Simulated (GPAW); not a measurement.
**Moving the functional in CsAu**

```
CELL_PARAMETERS angstrom
4.25800 0.00000 0.00000
0.00000 4.25800 0.00000
0.00000 0.00000 4.25800
ATOMIC_POSITIONS crystal
Au 0.00000 0.00000 0.00000
Cs 0.50000 0.50000 0.50000
```

Kept alike: task band structure; k mesh 6 × 6 × 6; occupations fermi-dirac, width 0.05 eV; no spin polarisation. Program: GPAW, potentials by row: the program's PAW data sets (release 1.2.1) made for this functional (LDA); PAW data sets generated for this functional (PBEsol); GPAW PAW data sets (gpaw-data 1.2.1) (r2SCAN on files made for PBE), cutoff 600 eV. The mesh is that of the run's cell of 2 atoms. No spin-orbit coupling.

| functional | band gap (eV) | pressure (GPa) |
| --- | --- | --- |
| LDA | 0.830 | -2.04 |
| PBEsol | 0.829 | -0.73 |
| r2SCAN | 1.245 | 0.30 |

Pressure is positive in compression; the values hold the error of the finite cutoff, so their zero can differ a little from the energy's minimum. Gaps are the smaller of the mesh's and the band path's.

**Question.** What does the functional change here?

**Answer.** The band gap runs from 0.829 (PBEsol) to 1.245 eV (r2SCAN). The pressure runs from -2.04 (LDA) to 0.30 GPa (r2SCAN).

Wall times with 2 atoms in the input: PBEsol band structure, 2.3 min; LDA band structure, 2.4 min; r2SCAN band structure, 6.2 min. They ran on one thread of Intel Xeon at 2.5 GHz (Skylake/Cascade Lake). The times give a sense of scale, and aren't a controlled comparison. The hosts were shared, so the times are rough.
